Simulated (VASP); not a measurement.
Crystal: Te2Pd (Merenskyite).

```xyz
3
Lattice="4.0365 0.0000 0.0000 -2.0183 3.4957 0.0000 0.0000 0.0000 5.1262" Properties=species:S:1:pos:R:3 pbc="T T T"
Te    0.0000    2.3305    1.2815
Te    2.0183    1.1652    3.8446
Pd    0.0000    0.0000    0.0000
```

```yaml
Program: VASP 6.6.1
Task: relaxation of cell and atoms
Functional: PBE
Dispersion: D3(BJ)
Potentials_or_basis: VASP PAW PBE potentials, release 64 (Te, Pd)
Cutoff: 600 eV
k_mesh: 12 × 12 × 7
Occupations: methfessel-paxton, width 0.1 eV
Spin: no spin polarisation
```

At the start: pressure 3.1 GPa; volume 24.11 Å³/atom.

Question: Where does the relaxation end?

Answer: Over 10 steps the energy falls by 34.8 meV/atom and the volume is 23.78 Å³/atom (-1.4 %); space group P-3m1 (No. 164, to 0.05 Å).

Step by step:
```tsv
step	energy change (eV)	largest force (eV/Å)	pressure (GPa)	volume (Å³)
1	0.0000	0.9782	3.09	72.33
2	-0.0158	0.0389	-4.34	77.31
3	-0.0490	0.4273	-1.34	74.96
4	-0.0774	0.3082	-0.96	73.84
5	-0.1036	0.0421	0.13	71.55
6	-0.1038	0.0214	0.22	71.38
7	-0.1039	0.0486	-0.35	71.69
8	-0.1041	0.0191	-0.11	71.56
9	-0.1044	0.0138	-0.04	71.44
10	-0.1045	0.0097	0.05	71.34
```

Final structure:
```xyz
3
Lattice="4.0460 0.0000 0.0000 -2.0230 3.5040 0.0000 0.0000 0.0000 5.0323" Properties=species:S:1:pos:R:3 pbc="T T T"
Te    0.0000    2.3360    1.3724
Te    2.0230    1.1680    3.6599
Pd   -2.0230    3.5040    5.0323
```

Caveat: pairwise dispersion overbinds metals, which lowers pressure and volume.

The PBE+D3(BJ) cell relaxation behind this (3 atoms in its input) took 3.8 min of wall time on 4 MPI ranks of Intel Xeon Platinum 8488C (Sapphire Rapids). Command: `mpirun -np 4 vasp_std > vasp.out`. The host was shared with other jobs.
